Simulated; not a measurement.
**Ga: the effect of functional**

Ga:

```
Ga
1.0
     3.81696   -2.32663    0.00000
     3.81696    2.32663    0.00000
     0.00000    0.00000    4.48825
Ga
4
Direct
  0.66555 0.00969 0.25000
  0.00969 0.66555 0.75000
  0.33445 0.99031 0.75000
  0.99031 0.33445 0.25000
```

This isn't the form of Ga at room conditions, which is orthorhombic.

Alike in all runs:

| Property | Result |
| --- | --- |
| Program | unnamed code |
| Task | band structure |
| Potentials or basis | all-electron LAPW, scalar-relativistic |
| Basis error allowed | 0.002 eV/atom |
| k mesh | 7 × 7 × 6 |
| Occupations | fermi-dirac, width 0.05 eV |
| Spin | no spin polarisation |

| functional | cutoff | pressure (GPa) | largest force (eV/Å) |
| --- | --- | --- | --- |
| PBEsol | 289 eV (chosen from the basis error) | -0.1 | 0.03 |
| LDA | 289 eV (chosen from the basis error) | -2.2 | 0.04 |
| r2SCAN | 288 eV (chosen from the basis error) | ? | ? |

Problem. What does the run with functional r2SCAN give?

Solution. Pressure 0.2 GPa; largest force 0.02 eV/Å.

Wall times with 4 atoms in the input: LDA band structure, 54 s; PBEsol band structure, 56 s; r2SCAN band structure, 61 s. They ran on 2 threads of Arm Neoverse V1. This isn't a like-for-like benchmark. The hosts were shared, and the program was a development build.
